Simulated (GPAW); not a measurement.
Crystal: TaRu.

```
Ta Ru
1.0
     1.65412   -2.34161    0.00000
     1.65412    2.34161    0.00000
     0.00000    0.00000    4.16242
Ta Ru
1 1
Direct
  0.50000 0.50000 0.50000
  0.00000 0.00000 0.00000
```

The cell comes from a database or a generator and needn't be the stable form of this composition.

Base run:

* Program: GPAW 26.7.0
* Functional: LDA
* Potentials or basis: the program's PAW data sets (release 1.2.1) made for this functional
* Cutoff: 600 eV
* Basis: pw
* k mesh: 8 × 8 × 5
* Occupations: fermi-dirac, width 0.05 eV
* Spin: no spin polarisation

Its results: pressure -14.2 GPa.

**Question.** The run is repeated on the same cell with these changes: functional from LDA to PBEsol; potentials or basis from the program's PAW data sets (release 1.2.1) made for this functional to PAW data sets generated in the run's folder for this functional. What comes out?

**Answer.** Pressure -8.5 GPa.

Wall times with 2 atoms in the input: LDA band structure, 63 s; PBEsol band structure, 70 s. They ran on one thread of Arm Neoverse V1. The times give a sense of scale, and aren't a controlled comparison. The hosts were shared with other jobs, which can slow a run.
